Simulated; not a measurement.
YCI:

```
CELL_PARAMETERS angstrom
3.58700 -1.93300 0.00000
3.58700 1.93300 0.00000
-0.54129 0.00000 10.39792
ATOMIC_POSITIONS crystal
I 0.82930 0.82930 0.33240
I 0.17070 0.17070 0.66760
Y 0.85300 0.85300 0.86400
Y 0.14700 0.14700 0.13600
C 0.57634 0.57634 0.96940
C 0.42366 0.42366 0.03060
```

* Program: an electronic-structure code
* Task: single point
* Functional: PBE
* Potentials or basis: built-in PAW
* Cutoff: 420 eV (not typed: the program's choice for these potentials)
* k mesh: 8 × 8 × 3
* Occupations: fermi-dirac, width 0.05 eV
* Spin: no spin polarisation

On this cell: pressure 3.1 GPa; largest force 1.431 eV/Å; band gap on the k mesh none (metal or under the smearing width).

The same run follows on a disturbed copy (atoms moved at random, drawn with an rms of 0.05 Å):

```
I Y C
1.0
     3.58700   -1.93300    0.00000
     3.58700    1.93300    0.00000
    -0.54129    0.00000   10.39792
I Y C
2 2 2
Cartesian
  5.7775 0.0012 3.4686
  0.8265 -0.0543 6.9441
  5.6530 0.0352 9.0256
  0.9329 0.0114 1.4563
  3.6383 0.0287 10.0658
  3.0672 -0.0331 0.2826
```

**Question.** What does the disturbed cell give?

**Answer.** The energy (extrapolated to zero smearing) moves by +23.2 meV/atom; pressure 3.6 GPa; largest force 3.670 eV/Å; band gap on the k mesh none (metal or under the smearing width).

Forces on the atoms (eV/Å):
```
I   -0.170  0.018  0.389
I    0.133  0.173 -0.141
Y    0.573 -0.295 -0.168
Y    0.586 -0.140 -1.114
C    1.936  0.047 -0.984
C   -3.059  0.197  2.018
```

Stress tensor (GPa, compression positive):
```
 5.98  0.24 -2.73
 0.24  1.89 -0.29
-2.73 -0.29  3.06
```

Caveats: this functional lacks dispersion, which binds the layers, so the pressure and a relaxed spacing across them are unreliable (some runs); forces of over 1 eV/Å show positions far from the minimum, so gaps and moduli don't describe the material at rest (some runs).

Run times: of two timed runs behind this (PBE single point; inputs of 6 atoms), the shorter took 9 s of wall time and the longer 27 s, on 2 threads of Arm Neoverse V1. Launch command: `dft run input.yaml --threads 2 --pin off --max-ram 5120MiB --backend cpu --events-out ev --progress --plain --runs-dir out`. The hosts were shared with other jobs. The program was a development build.
